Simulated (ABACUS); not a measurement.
# HfTe2 (P-3m1) in ABACUS: equation of state

Aim: energy against volume of HfTe2 in PBE, for its equilibrium volume and stiffness.

All numbers are computed with ABACUS 3.10.1; they aren't measurements. Logs are shortened: lines on timing, memory, paths and dates and some standing lists are left out, and cuts for length are marked.

## Step 1: Starting point

It takes space group P-3m1 (No. 164, trigonal). Conventional cell: a = 3.992 Å, b = 3.992 Å, c = 7.032 Å, α = 90.00°, β = 90.00°, γ = 120.00°. Hf (site symmetry -3m) has 6 Te at 2.89 Å as nearest neighbours. Around Te (site symmetry 3m) lie 3 Hf at 2.89 Å.

The cell is a database's computed one.

## Step 2: Equation of state, PBE, 30.42 Å³/atom (volume scaled by 0.94)

Contents of INPUT:

```
INPUT_PARAMETERS
suffix              HfTe2
calculation         scf
basis_type          pw
pseudo_dir          ./
symmetry            1
dft_functional      pbe
ecutwfc             83
pseudo_rcut         10
nspin               1
nbands              27
ks_solver           dav
smearing_method     fd
smearing_sigma      0.00367493
scf_thr             1e-08
scf_nmax            100
mixing_type         broyden
mixing_beta         0.7
cal_force           1
cal_stress          1
kpar                4
```

Contents of STRU:

```
ATOMIC_SPECIES
Hf 178.4900 Hf.upf
Te 127.6000 Te.upf

LATTICE_CONSTANT
1.8897261246

LATTICE_VECTORS
3.9108997296 0.0000000000 0.0000000000
-1.9554498649 3.3869385175 0.0000000000
0.0000000000 0.0000000000 6.8888048222

ATOMIC_POSITIONS
Direct

Hf
0.0
1
0.0000000000 0.0000000000 0.0000000000 1 1 1

Te
0.0
2
0.6666666667 0.3333333333 0.7526993500 1 1 1
0.3333333333 0.6666666667 0.2473006500 1 1 1
```

Contents of KPT:

```
K_POINTS
0
Gamma
8 8 4 0 0 0
```

Potentials or basis: PseudoDojo NC SR 0.4.1 PBE standard, plane waves.

The run is started by

```bash
$ OMP_NUM_THREADS=1 mpirun -np 4 abacus > log
```

running log:

```text
ABACUS v3.10.1

               Atomic-orbital Based Ab-initio Computation at UStc

 ------------------------------------------------------------------------------------

 READING GENERAL INFORMATION
                           global_out_dir = OUT.HfTe2/
                           global_in_card = INPUT
                               pseudo_dir = ./
                              orbital_dir =
                                    DSIZE = 4
                                    GSIZE = 1

 READING UNITCELL INFORMATION
                                    ntype = 2
                  lattice constant (Bohr) = 1.88973
              lattice constant (Angstrom) = 1

 READING ATOM TYPE 1
                               atom label = Hf
                      L=0, number of zeta = 1
                      L=1, number of zeta = 1
                      L=2, number of zeta = 1
             number of atom for this type = 1

 READING ATOM TYPE 2
                               atom label = Te
                      L=0, number of zeta = 1
                      L=1, number of zeta = 1
                      L=2, number of zeta = 1
             number of atom for this type = 2

                        TOTAL ATOM NUMBER = 3
DIRECT COORDINATES
    atom                   x                   y                   z     mag                  vx                  vy                  vz
taud_Hf1            0.0000000000        0.0000000000        0.0000000000  0.0000        0.0000000000        0.0000000000        0.0000000000
taud_Te1            0.6666666667        0.3333333333        0.7526993500  0.0000        0.0000000000        0.0000000000        0.0000000000
taud_Te2            0.3333333333        0.6666666667        0.2473006500  0.0000        0.0000000000        0.0000000000        0.0000000000

                          Volume (Bohr^3) = 615.778
                             Volume (A^3) = 91.2488

 Lattice vectors: (Cartesian coordinate: in unit of a_0)
              +3.9109                  +0                  +0
             -1.95545            +3.38694                  +0
                   +0                  +0             +6.8888
 Reciprocal vectors: (Cartesian coordinate: in unit of 2 pi/a_0)
            +0.255696           +0.147626                  -0
                   -0           +0.295252                  -0
                   +0                  -0           +0.145163
 The esolver type has been set to : ksdft_pw

                PAO radial cut off (Bohr) = 10

 Read in pseudopotential file is Hf.upf
                     pseudopotential type = NC
          exchange-correlation functional = PBE
                 nonlocal core correction = 1
                        valence electrons = 12
                                     lmax = 3
                           number of zeta = 4
                     number of projectors = 8
                           L of projector = 0
                           L of projector = 0
                           L of projector = 1
                           L of projector = 1
                           L of projector = 2
                           L of projector = 2
                           L of projector = 3
                           L of projector = 3
                PAO radial cut off (Bohr) = 10

 Read in pseudopotential file is Te.upf
                     pseudopotential type = NC
          exchange-correlation functional = PBE
                 nonlocal core correction = 1
                        valence electrons = 16
                                     lmax = 2
                           number of zeta = 3
                     number of projectors = 6
                           L of projector = 0
                           L of projector = 0
                           L of projector = 1
                           L of projector = 1
                           L of projector = 2
                           L of projector = 2
     initial pseudo atomic orbital number = 28

 SETUP THE ELECTRONS NUMBER
            electron number of element Hf = 12
      total electron number of element Hf = 12
            electron number of element Te = 16
      total electron number of element Te = 32
            AUTOSET number of electrons:  = 44
                           occupied bands = 22
                                   NBANDS = 27
                                   NLOCAL = 27

%%%%%%%%%%%%%%%%%%%%%%%%%%%%%%%%%%%%%%%%%%%%%%%%%%%%%%%%%%%%%%%%%%%%%%%%%%%%%%%%%%%%%%%%%%%%%%%%%%%%%%%%%%
 Warning: the number of valence electrons in pseudopotential > 4 for Hf: [Xe] 4f14 5d2 6s2
 Warning: the number of valence electrons in pseudopotential > 6 for Te: [Kr] 4d10 5s2 5p4
 Pseudopotentials with additional electrons can yield (more) accurate outcomes, but may be less efficient.
 If you're confident that your chosen pseudopotential is appropriate, you can safely ignore this warning.
%%%%%%%%%%%%%%%%%%%%%%%%%%%%%%%%%%%%%%%%%%%%%%%%%%%%%%%%%%%%%%%%%%%%%%%%%%%%%%%%%%%%%%%%%%%%%%%%%%%%%%%%%%

 SETUP THE PLANE WAVE BASIS
 energy cutoff for charge/potential (unit:Ry) = 332
            fft grid for charge/potential = [ 45, 45, 75 ]
                        fft grid division = [ 1, 1, 1 ]
        big fft grid for charge/potential = [ 45, 45, 75 ]
                                     nbxx = 151875
                                     nrxx = 151875

 SETUP PLANE WAVES FOR CHARGE/POTENTIAL
                    number of plane waves = 62895
                         number of sticks = 1261

 PARALLEL PW FOR CHARGE/POTENTIAL
     PROC   COLUMNS(POT)             PW
        1           1261          62895
 --------------- sum -------------------
        1           1261          62895
                            number of |g| = 2854
                                  max |g| = 30.0233
                                  min |g| = 0

----------- Double Check Mixing Parameters Begin ------------
mixing_type: broyden
mixing_beta: 0.7
mixing_gg0: 1
mixing_gg0_min: 0.1
mixing_ndim: 8
----------- Double Check Mixing Parameters End ------------

 LATTICE VECTORS: (CARTESIAN COORDINATE: IN UNIT OF A0)
              +3.9109                  +0                  +0
             -1.95545            +3.38694                  +0
                   +0                  +0             +6.8888
                       right hand lattice = 1
                                   NORM_A = 3.9109
                                   NORM_B = 3.9109
                                   NORM_C = 6.8888
                           ALPHA (DEGREE) = 90
                           BETA  (DEGREE) = 90
                           GAMMA (DEGREE) = 120

 The lattice vectors have been changed (STRU_SIMPLE.cif)

(for optimal symmetric configuration:)
                             BRAVAIS TYPE = 4
                     BRAVAIS LATTICE NAME = 04. Hexagonal cell
                                    ibrav = 4
                                    IBRAV = 4
                                  BRAVAIS = HEXAGONAL CELL
                       LATTICE CONSTANT A = 3.9109
                                C/A RATIO = 1.76144
Original cell was already a primitive cell.
                        ROTATION MATRICES = 24
              PURE POINT GROUP OPERATIONS = 12
                   SPACE GROUP OPERATIONS = 12
                                       C2 = 3
                                       C3 = 2
                                       C4 = 0
                                       C6 = 0
                                       S1 = 3
                                       S3 = 0
                                       S4 = 0
                                       S6 = 2
                              POINT GROUP = D_3d
                                       C2 = 3
                                       C3 = 2
                                       C4 = 0
                                       C6 = 0
                                       S1 = 3
                                       S3 = 0
                                       S4 = 0
                                       S6 = 2
               POINT GROUP IN SPACE GROUP = D_3d

 SETUP K-POINTS
                                    nspin = 1
                   Input type of k points = Monkhorst-Pack(Gamma)
                                   nkstot = 256
                       right hand lattice = 1
(for reciprocal lattice: )
                             BRAVAIS TYPE = 4
                     BRAVAIS LATTICE NAME = 04. Hexagonal cell
                                    ibrav = 4
                       right hand lattice = 1
(for k-lattice: )
                             BRAVAIS TYPE = 4
                     BRAVAIS LATTICE NAME = 04. Hexagonal cell
                                    ibrav = 4
                       right hand lattice = 1
                        ROTATION MATRICES = 24
                               nkstot_ibz = 35
K-POINTS REDUCTION ACCORDING TO SYMMETRY
     IBZ    DIRECT_X    DIRECT_Y    DIRECT_Z  WEIGHT  ibz2bz
       1  0.00000000  0.00000000  0.00000000  0.0039       0
       2 -0.12500000  0.12500000  0.00000000  0.0234       1
       3 -0.25000000  0.25000000  0.00000000  0.0234       2
       4 -0.37500000  0.37500000  0.00000000  0.0234       3
       5  0.50000000  0.50000000  0.00000000  0.0117       4
       6 -0.12500000  0.25000000  0.00000000  0.0234       9
[... 22 lines left out ...]
      29 -0.37500000  0.37500000  0.50000000  0.0234     131
      30  0.50000000  0.50000000  0.50000000  0.0117     132
[... 5 further k points ...]

                               nkstot now = 35
[... K-POINTS DIRECT COORDINATES: 35 rows ...]

           k-point number in this process = 9
       minimum distributed K point number = 8
[... stars of the k points ...]

[... K-POINTS CARTESIAN COORDINATES: 9 rows ...]

[... K-POINTS DIRECT COORDINATES: 9 rows ...]

 SETUP PLANE WAVES FOR WAVE FUNCTIONS
     energy cutoff for wavefunc (unit:Ry) = 83
              fft grid for wave functions = [ 45, 45, 75 ]
                    number of plane waves = 10235
                         number of sticks = 367

 PARALLEL PW FOR WAVE FUNCTIONS
     PROC   COLUMNS(POT)             PW
        1            367          10235
 --------------- sum -------------------
        1            367          10235

 SETUP NONLOCAL PSEUDOPOTENTIALS IN PLANE WAVE BASIS
 Hf non-local projectors:
 projector 1 L=0
 projector 2 L=0
 projector 3 L=1
 projector 4 L=1
 projector 5 L=2
 projector 6 L=2
 projector 7 L=3
 projector 8 L=3
 Te non-local projectors:
 projector 1 L=0
 projector 2 L=0
 projector 3 L=1
 projector 4 L=1
 projector 5 L=2
 projector 6 L=2
      TOTAL NUMBER OF NONLOCAL PROJECTORS = 68

 Init Non-Local PseudoPotential table :
 Init Non-Local-Pseudopotential done.

                                     npwx = 7899

 Make real space PAO into reciprocal space.
       max mesh points in Pseudopotential = 1001
     dq(describe PAO in reciprocal space) = 0.01
                                    max q = 1098

 number of pseudo atomic orbitals for Hf is 4
WARNING: norm of atomic wavefunction # 3 of atomic type Hf is 0.999757, renormalized
WARNING: norm of atomic wavefunction # 4 of atomic type Hf is 0.999781, renormalized

 number of pseudo atomic orbitals for Te is 3
WARNING: norm of atomic wavefunction # 3 of atomic type Te is 0.999974, renormalized

 -------------------------------------------
[... 5 lines left out ...]

 Notice: Threshold on eigenvalues was too large.
 hsover_error=0.44 > DRHO=0.0592485
 Origin diag ethr = 0.01
 New diag ethr = 0.000134656

 Density error is 0.0597435013423
                          Error Threshold = 0.000134655647935
----------------------------------------------------------
     Energy           Rydberg                 eV
----------------------------------------------------------
 E_KohnSham     -532.4268425650      -7244.0388270330
 E_Harris       -531.6525124066      -7233.5035247460
 E_Fermi        0.7341389619         9.9884730052
----------------------------------------------------------
[... 75 lines left out ...]
 Density error is 8.39493402475e-10
                          Error Threshold = 3.85189230307e-11
----------------------------------------------------------
     Energy           Rydberg                 eV
----------------------------------------------------------
 E_KohnSham     -532.4368210086      -7244.1745907226
 E_KS(sigma->0) -532.4365912833      -7244.1714651495
 E_Harris       -532.4366516255      -7244.1722861473
 E_band         -49.9478747831       -679.5757000408
 E_one_elec     -244.6625923084      -3328.8053428447
 E_Hartree      136.6713470075       1859.5090726375
 E_xc           -127.1522074751      -1729.9945349402
 E_Ewald        -297.2929087820      -4044.8775344291
 E_entropy(-TS) -0.0004594506        -0.0062511461
 E_descf        0.0000000000         0.0000000000
 E_exx          0.0000000000         0.0000000000
 E_Fermi        0.7352649213         10.0037924692
----------------------------------------------------------

 charge density convergence is achieved
 final etot is -7244.1745907 eV
 EFERMI = 10.003792469 eV

 STATE ENERGY(eV) AND OCCUPATIONS    NSPIN == 1
 1/9 kpoint (Cartesian) = 0.0000 0.0000 0.0000 (7861 pws)
       1       -52.7641     0.00781250
       2       -26.4817     0.00781250
       3       -26.4817     0.00781250
       4       -26.4771     0.00781250
       5       -26.4771     0.00781250
       6       -26.4561     0.00781250
[... 164 lines left out ...]
      26        13.6910    4.41063e-34
      27        14.2802    3.35936e-39

[... levels at 3 further k points ...]

------------------------------------------------------------------------------------------
 TOTAL-FORCE (eV/Angstrom)
------------------------------------------------------------------------------------------
                       Hf1         0.0000000000         0.0000000000         0.0000000000
                       Te1         0.0000000000         0.0000000000        -0.9298840613
                       Te2         0.0000000000         0.0000000000         0.9298840613
------------------------------------------------------------------------------------------

----------------------------------------------------------------
 TOTAL-STRESS (KBAR)
----------------------------------------------------------------
        45.8336721294         0.0000000014         0.0000000000
         0.0000000014        45.8336721290         0.0000000000
         0.0000000000        -0.0000000000        58.7588275110
----------------------------------------------------------------
 TOTAL-PRESSURE: 50.142057 KBAR

 --------------------------------------------
 !FINAL_ETOT_IS -7244.1745907225777046 eV
 --------------------------------------------
```

It took 33 s on 4 MPI ranks of Intel Xeon Platinum 8488C (Sapphire Rapids), shared host; peak memory 0.76 GiB.

Results:

```yaml
Free_energy: -7244.1746 eV
Pressure: 5.0 GPa
Largest_force: 0.930 eV/Å
Band_gap_on_the_k_mesh: none (metal or under the smearing width)
```

Caveat: this functional lacks dispersion, which binds the layers, so the pressure and a relaxed spacing across them are unreliable.

## Step 3: Equation of state, PBE, 31.06 Å³/atom (volume scaled by 0.96)

INPUT is that of step 2.

STRU, as its differences from that of step 2:

```diff
@@ -8,5 +8,5 @@
 LATTICE_VECTORS
-3.9108997296 0.0000000000 0.0000000000
--1.9554498649 3.3869385175 0.0000000000
-0.0000000000 0.0000000000 6.8888048222
+3.9384421845 0.0000000000 0.0000000000
+-1.9692210923 3.4107909831 0.0000000000
+0.0000000000 0.0000000000 6.9373191306
```

KPT is that of step 2.

Potentials or basis: PseudoDojo NC SR 0.4.1 PBE standard, plane waves.

The run is started by

```bash
$ OMP_NUM_THREADS=1 mpirun -np 4 abacus > log
```

Wall time 35 s (4 MPI ranks of Intel Xeon Platinum 8488C (Sapphire Rapids), shared host); peak memory 0.8 GiB.

The run converged. Its results:

- Free energy: -7244.2259 eV
- Pressure: 3.4 GPa
- Largest force: 0.675 eV/Å
- Band gap on the k mesh: none (metal or under the smearing width)

Caveat: this functional lacks dispersion, which binds the layers, so the pressure and a relaxed spacing across them are unreliable.

## Step 4: Equation of state, PBE, 31.71 Å³/atom (volume scaled by 0.98)

INPUT is that of step 3.

STRU, as its differences from that of step 3:

```diff
@@ -8,5 +8,5 @@
 LATTICE_VECTORS
-3.9384421845 0.0000000000 0.0000000000
--1.9692210923 3.4107909831 0.0000000000
-0.0000000000 0.0000000000 6.9373191306
+3.9656047130 0.0000000000 0.0000000000
+-1.9828023566 3.4343144229 0.0000000000
+0.0000000000 0.0000000000 6.9851642227
```

KPT is that of step 3.

The run is started by

```bash
$ OMP_NUM_THREADS=1 mpirun -np 4 abacus > log
```

Wall time 36 s (4 MPI ranks of Intel Xeon Platinum 8488C (Sapphire Rapids), shared host); peak memory 0.8 GiB.

The run converged. Its results:

```yaml
Free_energy: -7244.2590 eV
Pressure: 2.0 GPa
Largest_force: 0.444 eV/Å
Band_gap_on_the_k_mesh: none (metal or under the smearing width)
```

Caveat: this functional lacks dispersion, which binds the layers, so the pressure and a relaxed spacing across them are unreliable.

## Step 5: Equation of state, PBE, 32.36 Å³/atom

INPUT is that of step 4.

STRU, as its differences from that of step 4:

```diff
@@ -8,5 +8,5 @@
 LATTICE_VECTORS
-3.9656047130 0.0000000000 0.0000000000
--1.9828023566 3.4343144229 0.0000000000
-0.0000000000 0.0000000000 6.9851642227
+3.9924001523 0.0000000000 0.0000000000
+-1.9962000762 3.4575199540 0.0000000000
+0.0000000000 0.0000000000 7.0323627100
```

KPT is that of step 4.

The run is started by

```bash
$ OMP_NUM_THREADS=1 mpirun -np 4 abacus > log
```

It took 33 s on 4 MPI ranks of Intel Xeon Platinum 8488C (Sapphire Rapids), shared host; peak memory 0.8 GiB.

The run converged. Its results:

| Quantity | Value |
| --- | --- |
| Free energy | -7244.2756 eV |
| Pressure | 0.7 GPa |
| Largest force | 0.226 eV/Å |
| Band gap on the k mesh | none (metal or under the smearing width) |

Caveat: this functional lacks dispersion, which binds the layers, so the pressure and a relaxed spacing across them are unreliable.

(Continued in part 2 of 2.)
